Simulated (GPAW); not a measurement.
# Au (Fm-3m) in GPAW: a series of runs

One crystal, Au, is run at these levels: PBE+D4, LDA, PBEint; tasks: phonons, band structure, one-shot levels on a semilocal density, equation of state.

All numbers are computed with GPAW 26.7.0; they aren't measurements. Logs are shortened: lines on timing, memory, paths and dates and some standing lists are left out, and cuts for length are marked. The log counts tension as positive stress, the text compression.

**Measured values to compare with.**

“Exploring toroidal anvil profiles for larger sample volumes above 4 Mbar”, 2024, pmc:11102561 quotes, for a bulk crystal of Au: bulk modulus 167 GPa.

The results are compared with them further down.

## 1. The crystal as given

The structure is cubic, space group Fm-3m (No. 225). The conventional cell has a = 4.070 Å, b = 4.070 Å, c = 4.070 Å, α = 90.00°, β = 90.00°, γ = 90.00°. Around Au (site symmetry m-3m) lie 12 Au at 2.88 Å.

## 2. Phonons, PBE+D4

Contents of run.py:

```python
import json
import numpy as np
from ase import Atoms
from ase.calculators.mixing import SumCalculator
from ase.io import read, write
from dftd4.ase import DFTD4
from phonopy import Phonopy
from phonopy.structure.atoms import PhonopyAtoms
from gpaw import GPAW

atoms = read('Au.xyz')

calc = GPAW(mode='lcao',
            h=0.16,
            basis='dzp',
            xc='PBE',
            kpts={'size': (11, 11, 11), 'gamma': True},
            occupations={'name': 'fermi-dirac', 'width': 0.05},
            convergence={'density': 1e-06},
            maxiter=150,
            txt='gpaw.txt')
atoms.calc = SumCalculator([calc, DFTD4(method='pbe')])
energy = atoms.get_potential_energy()
forces = atoms.get_forces()
calc.write('gs.gpw')
write('result.traj', atoms)
print('Cell:', atoms.cell.cellpar().round(4))
print(atoms.get_scaled_positions().round(5))

def force_constants(scale):
    unit = PhonopyAtoms(symbols=atoms.get_chemical_symbols(), cell=atoms.cell[:] * scale**(1 / 3),
                        scaled_positions=atoms.get_scaled_positions())
    ph = Phonopy(unit, supercell_matrix=np.diag([2, 2, 2]), primitive_matrix=np.eye(3), symprec=1e-4)
    ph.generate_displacements(distance=0.01)
    forces = []
    for i, sc in enumerate(ph.supercells_with_displacements):
        a = Atoms(sc.symbols, cell=sc.cell, scaled_positions=sc.scaled_positions, pbc=True)
        c = GPAW(mode='lcao',
                 h=0.16,
                 basis='dzp',
                 xc='PBE',
                 kpts={'size': (6, 6, 6), 'gamma': True},
                 occupations={'name': 'fermi-dirac', 'width': 0.05},
                 convergence={'density': 1e-06},
                 maxiter=150,
                 txt=f'disp-{scale:.3f}-{i:02d}.txt')
        a.calc = SumCalculator([c, DFTD4(method='pbe')])
        f = a.get_forces()
        forces.append(f - f.mean(axis=0))
        print(f'displacement {i}: drift', f.mean(axis=0).round(5), flush=True)
    ph.forces = forces
    ph.produce_force_constants()
    ph.symmetrize_force_constants()
    return ph

qpoints = [[0.0, 0.0, 0.0], [0.0, 0.0, 0.5], [0.0, 0.5, 0.0], [0.0, 0.5, 0.5], [0.5, 0.0, 0.0], [0.5, 0.0, 0.5], [0.5, 0.5, 0.0], [0.5, 0.5, 0.5]]
results = {}
for scale in [1.0]:
    ph = force_constants(scale)
    ph.run_qpoints(qpoints)
    nu = ph.qpoints.frequencies * 33.35641  # THz to cm^-1
    results[f'{scale:.3f}'] = nu.tolist()
    for qp, f in zip(qpoints, nu):
        print(scale, np.round(qp, 4), f.round(2))

path = atoms.cell.bandpath('GXWKGLUWLK,UX', npoints=60, eps=1e-4)
ph.run_qpoints(path.kpts)
results['path'] = (ph.qpoints.frequencies * 33.35641).tolist()
results['path_q'] = path.kpts.tolist()
x, ticks, names = path.get_linear_kpoint_axis()
results['axis'] = [x.tolist(), list(ticks), names]
ph.run_mesh([15, 15, 15], is_gamma_center=True)
ph.run_thermal_properties(temperatures=[0, 100, 200, 300, 500, 800], cutoff_frequency=0.05)
tp = ph.thermal_properties
results['thermal'] = [list(v) for v in (tp.temperatures, tp.free_energy, tp.entropy, tp.heat_capacity)]
for t, fv, s, cv in zip(*results['thermal']):
    print(f'{t:6.0f} K  F {fv:9.4f} kJ/mol  S {s:9.4f} J/K/mol  Cv {cv:9.4f} J/K/mol')
json.dump(results, open('phonons.json', 'w'))
```

Contents of Au.xyz:

```xyz
1
Lattice="0.0000000000 2.0350000000 2.0350000000 2.0350000000 0.0000000000 2.0350000000 2.0350000000 2.0350000000 0.0000000000" Properties=species:S:1:pos:R:3 pbc="T T T"
Au     0.0000000000      0.0000000000      0.0000000000
```

Potentials or basis: GPAW PAW data sets (gpaw-data 1.2.1), lcao:dzp.

Run with:

```bash
$ OMP_NUM_THREADS=1 python run.py
```

gpaw.txt:

```text
__  _  _
 | _ |_)|_||  |
 |__||  | ||/\| - 26.7.0

Input parameters:
  mode=LCAO(),
  basis={'default': 'dzp'},
  convergence={'density': 1e-06},
  h=0.16,
  kpts=MonkhorstPack(size=(11, 11, 11), gamma=True),
  maxiter=150,
  occupations=Occupations(name='fermi-dirac', width=0.05),
  xc=XC(name='PBE')

       Au

Atoms  # Å, Bohr magnetons
|   | symbol |        x |        y |        z |    initial magnetic moments |
|---|--------|----------|----------|----------|-----------------------------|
| 0 |     Au | 0.000000 | 0.000000 | 0.000000 | ( 0.0000,  0.0000,  0.0000) |

Unit cell  # Å
| periodic |        x |        y |        z |  lengths |    angles |
|----------|----------|----------|----------|----------|-----------|
|      yes | 0.000000 | 2.035000 | 2.035000 | 2.877925 | 60.000000 |
|      yes | 2.035000 | 0.000000 | 2.035000 | 2.877925 | 60.000000 |
|      yes | 2.035000 | 2.035000 | 0.000000 | 2.877925 | 60.000000 |

Number of symmetries: 48
Symmetry operations  # r_c * U_cc + t_c -> r_c
|    | kind |            matrix            |
|----|------|------------------------------|
|  0 |  σ   |  1, 0, 0,  1, 0,-1,  1,-1, 0 |
|  1 |  C2  |  1, 0, 0,  1,-1, 0,  1, 0,-1 |
|  2 |  E   |  1, 0, 0,  0, 1, 0,  0, 0, 1 |
|  3 |  σ   |  1, 0, 0,  0, 0, 1,  0, 1, 0 |
|  4 |  C4  |  1, 0,-1,  1, 0, 0,  1,-1, 0 |
|  5 |  S6  |  1, 0,-1,  1,-1, 0,  1, 0, 0 |
|  6 |  σ   |  1, 0,-1,  0, 1,-1,  0, 0,-1 |
|  7 |  C3  |  1, 0,-1,  0, 0,-1,  0, 1,-1 |
|  8 |  S6  |  1,-1, 0,  1, 0, 0,  1, 0,-1 |
|  9 |  C4  |  1,-1, 0,  1, 0,-1,  1, 0, 0 |
| 10 |  C3  |  1,-1, 0,  0,-1, 1,  0,-1, 0 |
| 11 |  σ   |  1,-1, 0,  0,-1, 0,  0,-1, 1 |
| 12 |  σ   |  0, 1, 0,  1, 0, 0,  0, 0, 1 |
| 13 |  C4  |  0, 1, 0,  0, 1,-1, -1, 1, 0 |
| 14 |  C3  |  0, 1, 0,  0, 0, 1,  1, 0, 0 |
| 15 |  S6  |  0, 1, 0, -1, 1, 0,  0, 1,-1 |
| 16 |  C2  |  0, 1,-1,  1, 0,-1,  0, 0,-1 |
[... 17 lines left out ...]
| 34 |  S4  |  0,-1, 0,  0,-1, 1,  1,-1, 0 |
| 35 |  C2  |  0,-1, 0, -1, 0, 0,  0, 0,-1 |
| 36 |  C2  | -1, 1, 0,  0, 1, 0,  0, 1,-1 |
| 37 |  S6  | -1, 1, 0,  0, 1,-1,  0, 1, 0 |
| 38 |  S4  | -1, 1, 0, -1, 0, 1, -1, 0, 0 |
| 39 |  C3  | -1, 1, 0, -1, 0, 0, -1, 0, 1 |
| 40 |  S6  | -1, 0, 1,  0, 0, 1,  0,-1, 1 |
| 41 |  C2  | -1, 0, 1,  0,-1, 1,  0, 0, 1 |
| 42 |  C3  | -1, 0, 1, -1, 1, 0, -1, 0, 0 |
| 43 |  S4  | -1, 0, 1, -1, 0, 0, -1, 1, 0 |
| 44 |  C2  | -1, 0, 0,  0, 0,-1,  0,-1, 0 |
| 45 |  i   | -1, 0, 0,  0,-1, 0,  0, 0,-1 |
| 46 |  σ   | -1, 0, 0, -1, 1, 0, -1, 0, 1 |
| 47 |  C2  | -1, 0, 0, -1, 0, 1, -1, 1, 0 |

BZ-sampling:
  Number of BZ points: 1331
  Number of IBZ points: 56

  Monkhorst-Pack size: [11, 11, 11]
  Monkhorst-Pack shift: [0, 0, 0]

K-points  # in reciprocal-cell coordinates
|     |                                coordinates |     weight |
|-----|--------------------------------------------|------------|
|   0 | (  0.00000000,   0.00000000,   0.00000000) | 0.00075131 |
|   1 | (  0.09090909,   0.09090909,   0.00000000) | 0.00450789 |
|   2 | (  0.09090909,   0.09090909,   0.09090909) | 0.00601052 |
|   3 | (  0.18181818,   0.09090909,   0.09090909) | 0.00901578 |
|   4 | (  0.18181818,   0.18181818,   0.00000000) | 0.00450789 |
|   5 | (  0.18181818,   0.18181818,   0.09090909) | 0.01803156 |
|   6 | (  0.18181818,   0.18181818,   0.18181818) | 0.00601052 |
|   7 | (  0.27272727,   0.18181818,   0.09090909) | 0.01803156 |
|   8 | (  0.27272727,   0.18181818,   0.18181818) | 0.01803156 |
|   9 | (  0.27272727,   0.27272727,   0.00000000) | 0.00450789 |
| ... |                                            |            |
|  55 | (  0.45454545,   0.45454545,   0.45454545) | 0.00601052 |

basis functions: 15
Spin-components: 1 (collinear spins)
Bands:           9
Projectors:      6
Spin-degeneracy: 2
Datatype:        <class 'complex'>

Parallelization:
  kpt:    1
  domain: 1
  band:   1

Density:
  Valence electrons: 11.0
  Components: 1
  Grid points: [16 16 16]
  Charge: 0.0  # |e|

Potential:
  Grid points: [16 16 16]

species:
  Au:
    name:    Gold
    Z:       79.0
    valence: 11
    core:    68
    charge:  0.0  # [|e|]
    compensation charges:
      type: gauss
      rc: 0.42  # [Å]
      lmax: 2
    cutoffs:
      filter: 2.33  # [Å]
      core: 2.81  # [Å]
    projectors
    | kind |    occ | energy [eV] | rcut [Å] |
    |------|--------|-------------|----------|
    |   6s |  1.000 |      -5.728 |    1.323 |
    |   6p |  0.000 |      -0.775 |    1.323 |
    |   5d | 10.000 |      -6.891 |    1.323 |
    |    s |        |      21.484 |    1.323 |
    |    p |        |      26.436 |    1.323 |
    |    d |        |      20.321 |    1.323 |

    LCAO basis set for Au:
      Name: dzp
      File: <dir>
[... 56 lines left out ...]
|  0 |  σ   |  1, 0, 0,  1, 0,-1,  1,-1, 0 |
|  1 |  C2  |  1, 0, 0,  1,-1, 0,  1, 0,-1 |
|  2 |  E   |  1, 0, 0,  0, 1, 0,  0, 0, 1 |
|  3 |  σ   |  1, 0, 0,  0, 0, 1,  0, 1, 0 |
|  4 |  C4  |  1, 0,-1,  1, 0, 0,  1,-1, 0 |
|  5 |  S6  |  1, 0,-1,  1,-1, 0,  1, 0, 0 |
|  6 |  σ   |  1, 0,-1,  0, 1,-1,  0, 0,-1 |
|  7 |  C3  |  1, 0,-1,  0, 0,-1,  0, 1,-1 |
|  8 |  S6  |  1,-1, 0,  1, 0, 0,  1, 0,-1 |
|  9 |  C4  |  1,-1, 0,  1, 0,-1,  1, 0, 0 |
| 10 |  C3  |  1,-1, 0,  0,-1, 1,  0,-1, 0 |
| 11 |  σ   |  1,-1, 0,  0,-1, 0,  0,-1, 1 |
| 12 |  σ   |  0, 1, 0,  1, 0, 0,  0, 0, 1 |
| 13 |  C4  |  0, 1, 0,  0, 1,-1, -1, 1, 0 |
| 14 |  C3  |  0, 1, 0,  0, 0, 1,  1, 0, 0 |
| 15 |  S6  |  0, 1, 0, -1, 1, 0,  0, 1,-1 |
| 16 |  C2  |  0, 1,-1,  1, 0,-1,  0, 0,-1 |
[... 17 lines left out ...]
| 34 |  S4  |  0,-1, 0,  0,-1, 1,  1,-1, 0 |
| 35 |  C2  |  0,-1, 0, -1, 0, 0,  0, 0,-1 |
| 36 |  C2  | -1, 1, 0,  0, 1, 0,  0, 1,-1 |
| 37 |  S6  | -1, 1, 0,  0, 1,-1,  0, 1, 0 |
| 38 |  S4  | -1, 1, 0, -1, 0, 1, -1, 0, 0 |
| 39 |  C3  | -1, 1, 0, -1, 0, 0, -1, 0, 1 |
| 40 |  S6  | -1, 0, 1,  0, 0, 1,  0,-1, 1 |
| 41 |  C2  | -1, 0, 1,  0,-1, 1,  0, 0, 1 |
| 42 |  C3  | -1, 0, 1, -1, 1, 0, -1, 0, 0 |
| 43 |  S4  | -1, 0, 1, -1, 0, 0, -1, 1, 0 |
| 44 |  C2  | -1, 0, 0,  0, 0,-1,  0,-1, 0 |
| 45 |  i   | -1, 0, 0,  0,-1, 0,  0, 0,-1 |
| 46 |  σ   | -1, 0, 0, -1, 1, 0, -1, 0, 1 |
| 47 |  C2  | -1, 0, 0, -1, 0, 1, -1, 1, 0 |

BZ-sampling:
  Number of BZ points: 1331
  Number of IBZ points: 56

  Monkhorst-Pack size: [11, 11, 11]
  Monkhorst-Pack shift: [0, 0, 0]

K-points  # in reciprocal-cell coordinates
|     |                                coordinates |     weight |
|-----|--------------------------------------------|------------|
|   0 | (  0.00000000,   0.00000000,   0.00000000) | 0.00075131 |
|   1 | (  0.09090909,   0.09090909,   0.00000000) | 0.00450789 |
|   2 | (  0.09090909,   0.09090909,   0.09090909) | 0.00601052 |
|   3 | (  0.18181818,   0.09090909,   0.09090909) | 0.00901578 |
|   4 | (  0.18181818,   0.18181818,   0.00000000) | 0.00450789 |
|   5 | (  0.18181818,   0.18181818,   0.09090909) | 0.01803156 |
|   6 | (  0.18181818,   0.18181818,   0.18181818) | 0.00601052 |
|   7 | (  0.27272727,   0.18181818,   0.09090909) | 0.01803156 |
|   8 | (  0.27272727,   0.18181818,   0.18181818) | 0.01803156 |
|   9 | (  0.27272727,   0.27272727,   0.00000000) | 0.00450789 |
| ... |                                            |            |
|  55 | (  0.45454545,   0.45454545,   0.45454545) | 0.00601052 |

basis functions: 15
Spin-components: 1 (collinear spins)
Bands:           9
Projectors:      6
Spin-degeneracy: 2
Datatype:        <class 'complex'>

Parallelization:
  kpt:    1
  domain: 1
  band:   1

Density:
  Valence electrons: 11.0
  Components: 1
  Grid points: [16 16 16]
  Charge: 0.0  # |e|

Potential:
  Grid points: [16 16 16]

species:
  Au:
    name:    Gold
    Z:       79.0
    valence: 11
    core:    68
    charge:  0.0  # [|e|]
    compensation charges:
      type: gauss
      rc: 0.42  # [Å]
      lmax: 2
    cutoffs:
      filter: 2.33  # [Å]
      core: 2.81  # [Å]
    projectors
    | kind |    occ | energy [eV] | rcut [Å] |
    |------|--------|-------------|----------|
    |   6s |  1.000 |      -5.728 |    1.323 |
    |   6p |  0.000 |      -0.775 |    1.323 |
    |   5d | 10.000 |      -6.891 |    1.323 |
    |    s |        |      21.484 |    1.323 |
    |    p |        |      26.436 |    1.323 |
    |    d |        |      20.321 |    1.323 |

    LCAO basis set for Au:
      Name: dzp
      File: <dir>
      Number of radial functions: 5
      Number of spherical harmonics: 15
        l=0, rc=8.5938 Bohr: 6s-sz confined orbital
        l=2, rc=5.9219 Bohr: 5d-sz confined orbital
        l=0, rc=4.9844 Bohr: 6s-dz split-valence wave
        l=2, rc=3.5156 Bohr: 5d-dz split-valence wave
        l=1, rc=8.5938 Bohr: p-type Gaussian polarization
      Number of RI-basis functions 0

Reference energy: -516598.271109  # eV

eigensolver:
  <gpaw.new.lcao.eigensolver.LCAOEigensolver object>
density mixing:
  MSR1-Mixer
  Pratt-step length: 0.05
  Maximum mixing coefficient: 0.75
  Old densities: 10
  SVD Regularization: 0.005
  Good broyden scale: 1.0
  Trust region scale: 1.0
  Backstep threshold: 4.0
  History deletion threshold: 6.0
  Fourier metric: weight=20.0, sigma=0.015

occupation numbers:
  Fermi-Dirac:
    width: 0.0500  # eV

FastPoissonSolver using
    Stencil: 12*3+1=37 point O(h^6) finite-difference Laplacian
    FFT axes: [np.int64(0), np.int64(1), np.int64(2)]
    FST axes: []

xc functional:
  name: PBE with 2 nearest neighbor stencil
interpolation: tri-quintic # 5. degree polynomial

convergence criteria:
- Maximum integral of absolute [dens]ity change: 1e-06 electrons / valence electron
- Maximum [total energy] change in last 3 cyles: 0.0005 eV / valence electron
- Maximum integral of absolute [eigenst]ate change: 4e-08 eV^2 / valence electron
maximum number of iterations: 150

SCF iterations
|iter     | |      energy | eigst |  dens |
|---------|-|-------------|-------|-------|
|iter:   1| |   -3.176936 |      c|       |
|iter:   2| |   -3.105601 |      c| -1.06 |
|iter:   3| |   -2.781244 |      c| -1.10 |
|iter:   4| |   -2.777369 |      c| -2.07 |
|iter:   5| |   -2.776423c|      c| -2.49 |
|iter:   6| |   -2.776421c|      c| -4.02 |
|iter:   7| |   -2.776420c|      c| -4.47 |
|iter:   8| |   -2.776420c|      c| -5.41 |
|iter:   9| |   -2.776420c|      c| -6.95c|

Converged in 9 steps
Energy contributions relative to reference atoms: (reference = -516598.271109)

Energy contributions:
  Kinetic:          -5.015166
  Coulomb:           4.554883
  Zero:              0.109562
  External:          0.000000
  Xc:               -2.425522
  Entropy:          -0.000354
  Spinorbit:         0.000000
  ----------------------------
  Free energy:      -2.776597
  Extrapolated:     -2.776420

dipole moment: (-13.984223, -13.984223, -13.984223)  # |e|*Ang

Fermi level: 10.553
Eigenvalues  # (at kpt = [0.000, 0.000, 0.000])
| band index |      eig [eV] | occ [0-2] |
|------------|---------------|-----------|
|          0 |         0.228 |     2.000 |
|          1 |         5.472 |     2.000 |
|          2 |         5.472 |     2.000 |
|          3 |         5.472 |     2.000 |
|          4 |         7.013 |     2.000 |
|          5 |         7.013 |     2.000 |
|          6 |        38.477 |     0.000 |
|          7 |        38.677 |     0.000 |
|          8 |        38.677 |     0.000 |

No gap
No difference between direct/indirect transitions

Forces  # eV/Ang
|       x |       y |        z |
|---------|---------|----------|
| 0.00000 | 0.00000 | -0.00000 |  # Au   0

# Writing to gs.gpw (mode='')
```

It took 7 min on 1 thread of Arm Neoverse V1, shared host; peak memory 0.5 GiB.

Results:

| Item | Value |
| --- | --- |
| Free energy | -3.4618 eV |
| Band gap on the k mesh | none (metal or under the smearing width) |
| Highest phonon frequency | 192 cm⁻¹ |
| Dispersion energy per atom | -0.685 eV |

Levels at points of the mesh, in eV from the Fermi level:
```csv
k point,band 3,band 4,band 5,band 6,band 7,band 8,band 9
"(0.00, 0.00, 0.00)",-5.08,-5.08,-3.54,-3.54,27.92,28.12,28.12
```

Phonon frequencies in cm⁻¹ (negative: imaginary):
```csv
q point,frequencies
"(0.000, 0.000, 0.000)",0 0 0
"(0.000, 0.000, 0.500)",67 67 192
"(0.000, 0.500, 0.000)",67 67 192
"(0.000, 0.500, 0.500)",105 105 185
"(0.500, 0.000, 0.000)",67 67 192
"(0.500, 0.000, 0.500)",105 105 185
"(0.500, 0.500, 0.000)",105 105 185
"(0.500, 0.500, 0.500)",67 67 192
```

Caveat: the real-space grid adds noise to forces; phonon bands are interpolated from a small supercell; the basis of atomic orbitals isn't converged, which shifts pressures, moduli and gaps; pairwise dispersion overbinds metals, which lowers pressure and volume. Spin-orbit coupling is left out, which matters for the levels of Au.

## 3. Band structure, LDA

Contents of run.py:

```python
from ase.dft.bandgap import bandgap
from ase.io import read, write
from ase.units import GPa
from gpaw import GPAW, PW

atoms = read('Au.cif')

calc = GPAW(mode=PW(1600),
            xc='LDA',
            kpts={'size': (11, 11, 11), 'gamma': True},
            occupations={'name': 'fermi-dirac', 'width': 0.05},
            setups='hgh',
            nbands=-9,
            convergence={'density': 1e-05, 'energy': 1e-05},
            maxiter=150,
            txt='gpaw.txt')
atoms.calc = calc
energy = atoms.get_potential_energy()
forces = atoms.get_forces()
stress = atoms.get_stress()
calc.write('gs.gpw')
write('result.traj', atoms)
print(f'Energy: {energy:.6f} eV')
print('Forces (eV/A):')
print(forces.round(4))
print('Stress (GPa):', (stress / GPa).round(3))
print('Fermi level:', round(calc.get_fermi_level(), 4), 'eV')
print(f'Gap: {bandgap(calc)[0]:.4f} eV, direct: {bandgap(calc, direct=True)[0]:.4f} eV')

path = atoms.cell.bandpath('GXWKGLUWLK,UX', npoints=60, eps=1e-4)
bs_calc = calc.fixed_density(kpts=path, symmetry='off', nbands=-16,
                             convergence={'bands': 'CBM+6.0', 'eigenstates': 1e-6}, txt='bands.txt')
bs = bs_calc.band_structure()
bs.write('bs.json')
print(f'Gap on the path: {bandgap(bs_calc)[0]:.4f} eV')
```

Contents of Au.cif:

```cif
data_Au
_cell_length_a 2.87792460
_cell_length_b 2.87792460
_cell_length_c 2.87792460
_cell_angle_alpha 60.00000000
_cell_angle_beta 60.00000000
_cell_angle_gamma 60.00000000
_space_group_name_H-M_alt 'P1'
_space_group_name_Hall 'P 1'
_space_group_IT_number 1
loop_
_space_group_symop_operation_xyz
'x,y,z'
loop_
_atom_site_label
_atom_site_type_symbol
_atom_site_symmetry_multiplicity
_atom_site_Wyckoff_symbol
_atom_site_fract_x
_atom_site_fract_y
_atom_site_fract_z
_atom_site_occupancy
Au1 Au 1 a 0.0000000000 0.0000000000 0.0000000000 1
```

Potentials or basis: HGH pseudopotentials, pw.

Run with:

```bash
$ OMP_NUM_THREADS=1 python run.py
```

Wall time 36 s (1 thread of Arm Neoverse V1, shared host); peak memory 0.24 GiB.

Results (log left out):

| Item | Value |
| --- | --- |
| Free energy | -15.4044 eV |
| Pressure | -64.1 GPa |
| Band gap along the path | none (metal or under the smearing width) |

Levels at the corners of the path, in eV from the Fermi level:
```csv
point,band 1,band 2
Γ,-7.58,16.96
X,4.62,7.23
W,8.28,8.28
K,6.58,7.38
Γ,-7.58,16.96
L,1.13,3.25
U,6.58,7.38
W,8.28,8.28
L,1.13,3.25
K,6.58,7.38
U,6.58,7.38
X,4.62,7.23
```

Caveat: the pressure on the cell as given is tens of GPa; spin-orbit coupling is left out, which moves the levels of the heavy elements; HGH potentials are hard and often keep d shells in the core, so these values are rough.

(Part 1 of 2 ends here.)
